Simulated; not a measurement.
# SiC (Moissanite 3C): band structure with PBE

**The experiment to reproduce.**

From “Insight into the structural, elastic and electronic properties of a new orthorhombic 6O-SiC polytype”, 2020, pmc:7200658, for a bulk crystal of SiC: band gap 2.4 eV (indirect).

Crystal: SiC (Moissanite 3C).

```
CELL_PARAMETERS angstrom
0.00000 2.17900 2.17900
2.17900 0.00000 2.17900
2.17900 2.17900 0.00000
ATOMIC_POSITIONS crystal
Si 0.00000 0.00000 0.00000
C 0.75000 0.75000 0.75000
```

```yaml
Program: an electronic-structure code
Task: band structure
Functional: PBE
Potentials_or_basis: SPMS NC
Cutoff: "1034 eV (not typed: the program's choice for these potentials)"
k_mesh: 10 × 10 × 10
Occupations: fermi-dirac, width 0.05 eV
Spin: no spin polarisation
Path: "[[\"G\", \"X\", \"W\", \"K\", \"G\", \"L\", \"U\", \"W\", \"L\", \"K\"], [\"U\", \"X\"]]"
Points_for_each_segment_of_the_path: 14
```

```yaml
Pressure: 3.3 GPa
Band_gap_on_the_k_mesh: 1.36 eV, indirect (least direct gap 4.55 eV)
Band_gap_along_the_path: 1.36 eV, indirect (least direct gap 4.55 eV)
```

Levels at the corners of the path, in eV from the valence-band top:
```
point  band 1  band 2  band 3  band 4  band 5  band 6  band 7  band 8  band 9
    Γ  -15.41    0.00    0.00    0.00    6.22    7.31    7.31    7.31   14.53
    X  -10.39   -7.80   -3.19   -3.19    1.36    4.33   14.00   14.00   14.77
    W  -10.16   -7.03   -4.99   -4.69    5.21    9.44    9.45    9.79   14.20
    K  -10.39   -7.28   -5.55   -2.60    3.11    7.78   11.84   12.44   13.03
    Γ  -15.41    0.00    0.00    0.00    6.22    7.31    7.31    7.31   14.53
    L  -11.84   -8.54   -1.06   -1.06    5.43    7.23    7.23   10.05   16.19
    U  -10.39   -7.28   -5.55   -2.60    3.11    7.78   11.84   12.44   13.03
    W  -10.16   -7.03   -4.99   -4.69    5.21    9.44    9.45    9.79   14.20
    L  -11.84   -8.54   -1.06   -1.06    5.43    7.23    7.23   10.05   16.19
    K  -10.39   -7.28   -5.55   -2.60    3.11    7.78   11.84   12.44   13.03
    U  -10.39   -7.28   -5.55   -2.60    3.11    7.78   11.84   12.44   13.03
    X  -10.39   -7.80   -3.19   -3.19    1.36    4.33   14.00   14.00   14.77
```

Run time: 3 s on 2 threads of AMD EPYC 7B13 (Zen 3), on a shared host, peak memory 0.37 GiB.

Against the measured gap of SiC, 2.4 eV (indirect; quoted in “Insight into the structural, elastic and electronic properties of a new orthorhombic 6O-SiC polytype”, 2020, pmc:7200658), the calculated 1.36 eV is off by -1.04 eV. The value is that of PBE, without temperature or zero-point motion. Semilocal functionals fall short of measured gaps as a rule.
